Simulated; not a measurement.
**BAs: one atom moved along a line**

These are results of DFT r2SCAN, scalar-relativistic, plane waves, PAW, not measurements. Cutoff 500 eV, Γ-centred 6×6×6 k-points, Gaussian smearing of 0.05 eV. No spin polarisation. Energies are free energies at this smearing, counted from the undisturbed cell; pressure is positive in compression.

Zero of the scan (relaxed at this level):

```
B As
1.0
     4.78383    0.00000    0.00000
     0.00000   -4.78383    0.00000
     0.00000    0.00000   -4.78383
B As
4 4
Direct
  0.00000 0.00000 0.00000
  0.50000 0.50000 0.00000
  0.50000 0.00000 0.50000
  0.00000 0.50000 0.50000
  0.75000 0.75000 0.75000
  0.25000 0.25000 0.75000
  0.25000 0.75000 0.25000
  0.75000 0.25000 0.25000
```

Atom 5 (As) is moved by x along the Cartesian unit vector (0.000, 1.000, 0.000); the cell and all other atoms stay fixed.

```csv
x (Å),ΔE (meV/cell),force along x on the moved atoms (eV/Å),pressure (GPa),gap on the mesh (eV)
-0.1000,101.2,2.02,0.2,1.18
-0.0600,36.5,1.22,0.1,1.27
-0.0200,4.1,0.41,0.0,1.35
0.0000,0.0,0.00,0.0,1.38
0.0400,16.2,-0.81,0.0,1.31
0.0700,49.7,-1.42,0.1,1.24
0.0800,64.8,-1.62,0.1,1.22
0.0900,82.0,-1.82,0.2,1.20
```

By symmetry 0.1000 repeats -0.1000, -0.0800 repeats 0.0800, 0.0600 repeats -0.0600, -0.0400 repeats 0.0400, 0.0200 repeats -0.0200 in energy, with the opposite slope along the path.

Run times: 8 of the runs behind this (r2SCAN single point; inputs of 8 atoms) needed 20 s to 1.7 min of wall time each (median 65 s), on one thread of Intel Xeon at 2.5 GHz (Skylake/Cascade Lake). Launch command: `dft run input.yaml --threads 1 --pin off --max-ram 2560MiB --backend cpu --events-out ev --progress --plain --runs-dir out`. The hosts were shared with other jobs. The program was a development build.
